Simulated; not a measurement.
Rough cost of magnetic runs on Fe (P-1), 1 thread of Intel(R) Xeon(R) Platinum 8488C (Sapphire Rapids), on a shared host.

```xyz
2
Lattice="2.4154 0.0000 0.0000 1.2013 2.3587 0.0000 0.0073 -0.0002 4.2731" Properties=species:S:1:pos:R:3 pbc="T T T"
Fe    3.0155    1.8173    3.2048
Fe    0.6084    0.5412    1.0683
```

```
                                                         run  functional, mesh  k points solved  bands  iterations  wall time (s)  peak memory (GiB)
                      PAW: free moments from the typed start   PBEsol, 13×12×7              547     23          10             32               0.69
                                  PAW: volume scaled by 0.72   PBEsol, 13×12×7              547     23          14             34                0.6
PAW: volume scaled by 0.72, start moments a quarter as large   PBEsol, 13×12×7              547     21          20             40               0.59
            PAW: volume scaled by 0.85, no spin polarisation   PBEsol, 13×12×7              547     20           6             10               0.51
                                 LAPW: volume scaled by 1.18   PBEsol, 13×12×7              547     23          12            190                1.6
                                   PAW: volume scaled by 0.8   PBEsol, 13×12×7              547     23          19             44               0.63
            PAW: volume scaled by 0.72, no spin polarisation   PBEsol, 13×12×7              547     20           6             10               0.47
             PAW: volume scaled by 0.8, no spin polarisation   PBEsol, 13×12×7              547     20           6            7.2               0.49
                                 LAPW: volume scaled by 0.95   PBEsol, 13×12×7              547     23          15            210                1.7
```

Problem. Roughly how much dearer is an iteration by LAPW than by PAW among the runs with the first row's mesh and spin treatment (collinear)?

Solution. About 6 times (medians of wall time over iterations; times from a shared host are rough).
